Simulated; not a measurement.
# NbH: a tetragonal deformation path

An exercise on one series of results from a longer session: the logs are not shown, and one member is left open.

Program: an electronic-structure code. Level of theory: DFT LDA, scalar-relativistic, plane waves, PAW. These are calculated values, not measurements.

## The structure to begin with

Symmetry: I4/mmm, No. 139, tetragonal system. The conventional cell has a = 3.214 Å, b = 3.214 Å, c = 3.969 Å, α = 90.00°, β = 90.00°, γ = 90.00°. Nb (site symmetry 4/mmm) has 6 H at 1.98 to 2.27 Å as nearest neighbours. Around H (site symmetry 4/mmm) lie 6 Nb at 1.98 to 2.27 Å.

Coordinates:

```cif
data_structure
_symmetry_space_group_name_H-M 'P 1'
_symmetry_Int_Tables_number 1
_cell_length_a 3.0170
_cell_length_b 3.0170
_cell_length_c 3.0170
_cell_angle_alpha 115.632
_cell_angle_beta 115.632
_cell_angle_gamma 97.749
_cell_volume 20.50
loop_
_atom_site_label
_atom_site_type_symbol
_atom_site_fract_x
_atom_site_fract_y
_atom_site_fract_z
_atom_site_occupancy
Nb1 Nb 0.00000 0.00000 0.00000 1
H1 H 0.50000 0.50000 0.00000 1
```

The structure comes from the Materials Project (structure only).

The first run:

input.yaml reads:

```yaml
crystal:
  lattice:
    - [-1.606964, 1.606964, 1.984301]
    - [1.606964, -1.606964, 1.984301]
    - [1.606964, 1.606964, -1.984301]
  atoms:
    - { symbol: Nb, position: [0.0, 0.0, 0.0] }
    - { symbol: H, position: [0.5, 0.5, 0.0] }
basis:
  ecutwfc: 420
kpoints:
  mp_grid: { grid: [8, 8, 8] }
hamiltonian:
  xc: lda
scf:
  occupations: { method: gaussian, width: 0.1 }
output:
  forces: true
  stress: true
  eigenvalues: true
```

Among the steps run: Probe: one point at the start; The undisturbed cell; ρ = 0.850; ρ = 1.200; Point ρ = 0.920; ρ = 1.100; Point ρ = 0.960; ρ = 1.050; At ρ = 0.800; At ρ = 1.300.

One table of the session follows, with a row left open; its other results are not shown here.

It belongs to the step «The scan collected». 

| ρ | ΔE (meV/atom) | pressure (GPa) |
| --- | --- | --- |
| 0.800 | 227.8 | 0.8 |
| 0.850 | 102.4 | -4.9 |
| 0.920 | 16.5 | -9.2 |
| 0.960 | 2.0 | -10.3 |
| 1.000 | 0.0 | -10.9 |
| 1.050 | ? | ? |
| 1.100 | 10.3 | -11.6 |
| 1.200 | 9.8 | -11.5 |
| 1.300 | 7.3 | -10.3 |

Estimate the missing values for ρ = 1.050.

Worked estimate for «ΔE (meV/atom)». A straight line through the neighbours (1.000, 0.0) and (1.100, 10.3) gives 0.0 + (10.3 − 0.0) × (1.050 − 1.000) / (1.100 − 1.000) = 5.2; a parabola fitted to 4 rows on both sides gives 6.3.

As computed: ΔE (meV/atom): 4.7; pressure (GPa): -11.4. In «ΔE (meV/atom)» the line misses by +0.5 and the parabola by +1.6.

Run times: 10 of the runs behind this (LDA single point; inputs of 2 atoms) took 0.98 to 14 s of wall time each (median 10 s), on one thread (processor not recorded). The program was a development build.
